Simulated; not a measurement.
CuAu3 and its competing phases

Level of theory: DFT PBE, scalar-relativistic, plane waves, PAW. All cells share a 420 eV cutoff and Γ-centred k meshes spaced at most about 0.3 Å⁻¹ (about 0.25 or finer for metals, 2π included). No spin polarisation.

Energies over the elements count from the elements' standard structures at the same level, with no fitted energy shifts.

Temperature and zero-point effects are left out. For metals, differences of a few meV/atom aren't resolved. These runs have no spin–orbit coupling, which can matter for Au.

The competitors are the elements and 3 reference phases of this chemical system (from databases or known types: Cu3Au, CuAu, CuAu3), relaxed at the same level; other known phases may be missing.

The candidate was reached from: ZrPt3 type (Pm-3m).

```yaml
crystal:
  lattice:
    - [4.04602, 0.00000, 0.00000]
    - [0.00000, 4.04602, 0.00000]
    - [0.00000, 0.00000, 4.04602]
  atoms:
    - { symbol: Cu, position: [0.00000, 0.00000, 0.00000] }
    - { symbol: Au, position: [0.00000, 0.50000, 0.50000] }
    - { symbol: Au, position: [0.50000, 0.00000, 0.50000] }
    - { symbol: Au, position: [0.50000, 0.50000, 0.00000] }
```

Task: Where does it stand against these competitors?

Result: Too close to call. Its formation energy is -0.023 eV/atom. The lowest competing mixture at this composition is this:

```tsv
phase	space group	source	share of atoms	ΔE_f (eV/atom)
Au	-	element	0.5000	-0.0026
CuAu	P4/mmm (No. 123)	COD	0.5000	-0.054
```

The lowest database cell of Au (-0.0026) lies slightly below the reference, hence the non-zero entry.

The mixture lies at -0.028 eV/atom, and the candidate lies level with it within the noise. The same end was reached from a cell as deposited in COD. It has the Cu3Au (L1_2) type.
